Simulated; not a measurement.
The system is CsH.

```
CELL_PARAMETERS angstrom
3.81841 0.00000 0.00000
0.00000 3.81841 0.00000
0.00000 0.00000 3.81841
ATOMIC_POSITIONS crystal
Cs 0.00000 0.00000 0.00000
H 0.50000 0.50000 0.50000
```

The cell comes from a database or a generator and needn't be the stable form of this composition.

```yaml
Program: an electronic-structure code
Task: relaxation of cell and atoms
Functional: PBEsol
Dispersion: D4
Potentials_or_basis: built-in PAW
Cutoff: "420 eV (not typed: the program's choice for these potentials)"
k_mesh: 7 × 7 × 7
Occupations: fermi-dirac, width 0.05 eV
Spin: no spin polarisation
```

At the start: volume 27.84 Å³/atom.

Q: Where does the relaxation end?

A: It ends after 5 steps and the volume is 24.72 Å³/atom (-11.2 %); space group Pm-3m (No. 221, to 0.05 Å).

The path:
| step | energy change (eV) | largest force (eV/Å) | volume (Å³) |
| --- | --- | --- | --- |
| 1 | 0.0000 | 0.0000 | 55.67 |
| 2 | -0.0230 | 0.0000 | 52.66 |
| 3 | -0.0329 | 0.0000 | 48.53 |
| 4 | -0.0334 | 0.0000 | 49.44 |
| 5 | -0.0326 | 0.0000 | 49.44 |

Final structure:
```yaml
crystal:
  lattice:
    - [3.67019, 0.00000, 0.00000]
    - [0.00000, 3.67019, 0.00000]
    - [0.00000, 0.00000, 3.67019]
  atoms:
    - { symbol: Cs, position: [0.00000, 0.00000, 0.00000] }
    - { symbol: H, position: [0.50000, 0.50000, 0.50000] }
```

Caveat: the plane-wave basis is chosen anew once the cell has moved, so the energies of steps on either side of that aren't comparable; the PAW data sets come from PBE, with cores solved anew for the run's functional, which leaves a small shift of forces and pressure.

The PBEsol+D4 cell relaxation behind this (2 atoms in its input) took 3.2 s (wall time) on 2 threads of Intel Xeon Platinum 8259CL (Skylake/Cascade Lake), with a peak memory of 0.36 GiB. Command: `dft run input.yaml --threads 2 --pin off --max-ram 5632MiB --backend cpu --events-out ev --progress --plain --runs-dir out`. The host was shared, so the time is rough. The program was a development build.
